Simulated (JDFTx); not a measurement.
## Ac under changes of volume

One of the cells (38.201 Å³/atom); the others are scaled copies at fixed shape and fractional positions:

```xyz
1
Lattice="0.0000 2.6731 2.6731 2.6731 0.0000 2.6731 2.6731 2.6731 0.0000" Properties=species:S:1:pos:R:3 pbc="T T T"
Ac    0.0000    0.0000    0.0000
```

- Program: JDFTx 1.7.0 (patched build)
- Functional: PBE
- Potentials or basis: unnamed-code-NC-SR-PBE
- Cutoff: 871 eV
- Density cutoff: 3483 eV
- k mesh: 9 × 9 × 9
- Occupations: fermi-dirac, width 0.05 eV
- Spin: no spin polarisation

| volume (Å³/atom) | energy over the lowest point (meV/atom) | pressure (GPa) |
| --- | --- | --- |
| 35.953 | ? | ? |
| 36.702 | 101.94 | 7.1 |
| 37.451 | 70.87 | 6.3 |
| 38.201 | 43.86 | 5.5 |
| 38.950 | 20.37 | 4.8 |
| 39.699 | 0.00 | 4.1 |

What does the run at 35.953 Å³/atom give?

Energy over the lowest point 137.36 meV/atom; pressure 8.0 GPa.

Worked out: A Birch-Murnaghan fit of order 3 (a polynomial in V^(-2/3)) to the other rows has no minimum within the range. It gives 137.65 meV/atom at 35.953 Å³/atom, against the run's 137.36, and -dE/dV = 8.2 GPa, against 8.0.

Energies are extrapolated to zero smearing.

Cost: 6 timed runs behind this (PBE equation of state) needed 86 s to 1.8 min of wall time each (median 1.8 min), on one thread of AMD EPYC 7R13 (Zen 3). Launch command: `jdftx -c 1 -i Ac.in -o Ac.out`. The hosts were shared with other jobs.
